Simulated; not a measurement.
YTe (Fm-3m)

The calculation used DFT PBE, scalar-relativistic, plane waves, PAW.

Settings: cutoff 420 eV, Γ-centred mesh 12×12×12 on the computed 2-atom cell, Gaussian smearing of 0.10 eV; no spin polarisation.

The structure is relaxed at this level of theory with its symmetry kept. Whether it is the stable form of this composition wasn't checked.

Space group Fm-3m (No. 225). a = 6.168 Å, b = 6.168 Å, c = 6.168 Å, α = 90.00°, β = 90.00°, γ = 90.00°
```
atom site symmetry x y z
   Y    4b m-3m  0.5000  0.0000  0.0000
  Te    4a m-3m  0.0000  0.0000  0.0000
```

```
Space group                                                       : Fm-3m (No. 225)
Volume per atom                                                   : 29.33 Å³
Formation energy from the elements' standard states (uncorrected) : -1.322 eV/atom
Kohn–Sham band gap                                                : none (metal)
Density of states at the Fermi level                              : 1.23 states/eV per cell
Löwdin character within 0.5 eV of the Fermi level                 : Y 4d 83 %, Te 5p 7 %, unprojected 6 %
Bulk modulus                                                      : 62 GPa
Its pressure derivative                                           : 4.3
Bader charges (e)                                                 : Y (1 in the cell) 1.53, Te (1 in the cell) -1.53
```

Spin-orbit coupling is left out, which matters for the bands of heavy elements.

Timing: 11 of the runs behind this (inputs of 2 to 3 atoms) needed 2.5 to 16 s of wall time each (median 3.5 s), on one thread of Arm Neoverse V2 (where recorded). Among them: PBE single point (8 runs), 2.5 to 16 s each; PBE cell relaxation, 16 s. Each time covers all that its run computed. Some hosts were shared, so the times are rough. The program was a development build.
